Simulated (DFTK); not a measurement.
Crystal: MgSc.

```xyz
2
Lattice="3.5965 0.0000 0.0000 0.0000 3.5965 0.0000 0.0000 0.0000 3.5965" Properties=species:S:1:pos:R:3 pbc="T T T"
Sc    1.7982    1.7982    1.7982
Mg    0.0000    0.0000    0.0000
```

The cell comes from a database or a generator and needn't be the stable form of this composition.

- Program: DFTK 0.8.2
- Task: single point
- Functional: PBE
- Potentials or basis: dojo.nc.sr.pbe.v0_4_1.standard.upf (PBE)
- Cutoff: 1143 eV
- k mesh: 7 × 7 × 7
- Occupations: fermi-dirac, width 0.05 eV
- Spin: no spin polarisation

On this cell: pressure 0.0 GPa; largest force zero by symmetry; band gap on the k mesh none (metal or under the smearing width).

The same run follows on a disturbed copy (atoms moved at random, drawn with an rms of 0.05 Å):

```
Sc Mg
1.0
     3.59645    0.00000    0.00000
     0.00000    3.59645    0.00000
     0.00000    0.00000    3.59645
Sc Mg
1 1
Cartesian
  1.8203 1.7581 1.8226
  0.0126 0.0211 -0.0119
```

**Question.** What changes?

**Answer.** The energy (extrapolated to zero smearing) moves by +5.0 meV/atom; pressure 0.1 GPa; largest force 0.284 eV/Å; band gap on the k mesh none (metal or under the smearing width).

Forces in eV/Å, atoms in the order of the input:
```
Sc  -0.037  0.236 -0.141
Mg   0.033 -0.242  0.145
```

Stress tensor (GPa, compression positive):
```
 0.10 -0.02  0.01
-0.02  0.04 -0.07
 0.01 -0.07  0.08
```

Caveats: the real-space grid adds noise to forces (some runs).

Time and hardware: of two timed runs behind this (PBE single point; inputs of 2 atoms), the shorter took 2.5 min of wall time and the longer 28 min, on one thread of Intel Xeon Platinum 8259CL (Skylake/Cascade Lake). Launch command: `julia --threads=1 run.jl`. The hosts were shared with other jobs.
